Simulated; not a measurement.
ZrO2:

```
Zr O
1.0
    -2.00760    2.00760    5.34589
     2.00760   -2.00760    5.34589
     2.00760    2.00760   -5.34589
Zr O
2 4
Direct
  0.75000 0.25000 0.50000
  0.00000 0.00000 0.00000
  0.54839 0.04839 0.50000
  0.95161 0.45161 0.50000
  0.20161 0.20161 0.00000
  0.79839 0.79839 0.00000
```

Measurements of this composition are mostly on another form, of space group No. 14.

Base run:

```yaml
Program: an electronic-structure code
Functional: r2SCAN
Potentials_or_basis: all-electron LAPW, scalar-relativistic
Cutoff: 327 eV (chosen from the basis error)
Basis_error_allowed: 0.002 eV/atom
k_mesh: 9 × 9 × 9
Occupations: fermi-dirac, width 0.05 eV
Spin: no spin polarisation
```

Its results: band gap on the k mesh 4.49 eV, indirect (least direct gap 4.70 eV); pressure -0.2 GPa; largest force 0.034 eV/Å.

**Question.** The run is repeated on the same cell with these changes: functional from r2SCAN to LDA. What comes out?

**Answer.** Band gap on the k mesh 3.83 eV, indirect (least direct gap 4.05 eV); pressure -6.3 GPa; largest force 0.157 eV/Å.

r2SCAN gives the wider gap, since meta-GGAs in the generalised Kohn-Sham scheme recover part of the derivative discontinuity.

Wall time of the runs with 6 atoms in the input: LDA band structure, 16 s; r2SCAN band structure, 17 s. They ran on 4 threads of Intel Xeon 6975P-C (Granite Rapids). This isn't a like-for-like benchmark. The hosts were shared, and the program was a development build.
